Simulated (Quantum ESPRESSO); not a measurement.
A run of Quantum ESPRESSO 7.5 is set up as follows.

File scf.in:

```
&CONTROL
  calculation = 'scf'
  prefix = 'pwscf'
  outdir = './tmp'
  pseudo_dir = './pseudo'
/
&SYSTEM
  ibrav = 0
  nat = 2
  ntyp = 2
  ecutwfc = 88
  nbnd = 16
  occupations = 'smearing'
  smearing = 'fd'
  degauss = 0.00367493
  force_symmorphic = .true.
/
&ELECTRONS
  conv_thr = 4d-10
  electron_maxstep = 120
  mixing_beta = 0.5
/
ATOMIC_SPECIES
Se    78.9710 Se.upf
Be     9.0122 Be.upf
CELL_PARAMETERS angstrom
   0.0000000000    2.5350000000    2.5350000000
   2.5350000000    0.0000000000    2.5350000000
   2.5350000000    2.5350000000    0.0000000000
ATOMIC_POSITIONS crystal
Se     0.7500000000    0.7500000000    0.7500000000
Be     0.0000000000    0.0000000000    0.0000000000
K_POINTS automatic
10 10 10 0 0 0
```

File nscf.in:

```
&CONTROL
  calculation = 'nscf'
  prefix = 'pwscf'
  outdir = './tmp'
  pseudo_dir = './pseudo'
/
&SYSTEM
  ibrav = 0
  nat = 2
  ntyp = 2
  ecutwfc = 88
  nbnd = 40
  occupations = 'fixed'
  force_symmorphic = .true.
/
&ELECTRONS
  conv_thr = 1d-08
  diago_full_acc = .true.
  diago_thr_init = 1d-06
/
ATOMIC_SPECIES
Se    78.9710 Se.upf
Be     9.0122 Be.upf
CELL_PARAMETERS angstrom
   0.0000000000    2.5350000000    2.5350000000
   2.5350000000    0.0000000000    2.5350000000
   2.5350000000    2.5350000000    0.0000000000
ATOMIC_POSITIONS crystal
Se     0.7500000000    0.7500000000    0.7500000000
Be     0.0000000000    0.0000000000    0.0000000000
K_POINTS automatic
10 10 10 0 0 0
```

Potentials or basis: PseudoDojo 0.4.1 SR PBEsol standard.

The run is started by

```bash
$ OMP_NUM_THREADS=1 pw.x -in scf.in > scf.out
$ OMP_NUM_THREADS=1 pw.x -in nscf.in > nscf.out
```

Task: What does it give for the band gap on the k mesh, mean-field level?

Result: 2.39 eV, indirect (least direct gap 4.55 eV).

A k mesh can miss the band edges.

Timing: the PBEsol single point behind this (2 atoms in its input) needed 45 s of wall time on one thread of Intel Xeon 6975P-C (Granite Rapids). The host was shared, so the time is rough.
